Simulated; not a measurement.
# YbH2, one structure, two calculations

Cell: a COD entry whose atoms were relaxed with PBE, the cell held.

Space group Pnma (No. 62); a = 5.8710, b = 3.5610, c = 6.7630 Å.

| site | Wyckoff | site symmetry | x | y | z |
| --- | --- | --- | --- | --- | --- |
| Yb | 4c | .m. | 0.7417 | 0.7500 | 0.1110 |
| H5 | 4c | .m. | 0.8578 | 0.7500 | 0.4287 |
| H9 | 4c | .m. | 0.9714 | 0.7500 | 0.8223 |

One atom of each set is listed.

First run. The numbers come from a DFT calculation (PBE, plane waves and PAW, scalar-relativistic, 420 eV cutoff, Γ-centred 6×9×5 k-points, Fermi–Dirac smearing 0.05 eV).

| site | V_zz (10²¹ V/m²) | η |
| --- | --- | --- |
| Yb | -5.92 | 0.72 |
| H5 | 0.10 | 0.83 |
| H9 | -0.044 | 0.61 |

Second run. The same atoms and settings, except that the functional is r2SCAN and the cutoff is 500 eV.

Question: What does the second run give?

Answer: 

```tsv
site	V_zz	η	change of V_zz
Yb	-6.11	0.79	-0.19
H5	0.10	0.86	0.00
H9	-0.044	0.55	0.00
```

The largest change of V_zz is on Yb, from -5.92 to -6.11. In per cent, |V_zz| changes by +3 on Yb (all sites that start above 0.5).

Without spin–orbit coupling the gradients at and beside Yb can be off by some per cent, at some sites by more.
For the first run: With a gap of 0.4 eV under a smearing of 0.05 eV the band edges are partly filled, so small gradients can hang on the smearing and the k-mesh.
For the second run: With a gap of 0.4 eV on this mesh, small gradients can still move by 0.1 × 10²¹ V/m² or more as the k-mesh gets denser.

Cost: of two timed runs behind this (inputs of 12 atoms), the shorter took 64 s of wall time and the longer 3.1 min, on one thread of Intel Xeon Platinum 8488C (Sapphire Rapids). Launch command: `dft run input.yaml --threads 1 --pin off --max-ram 3072MiB --backend cpu --events-out ev --progress --plain --runs-dir out`. The hosts were shared, so the times are rough. The program was a development build.
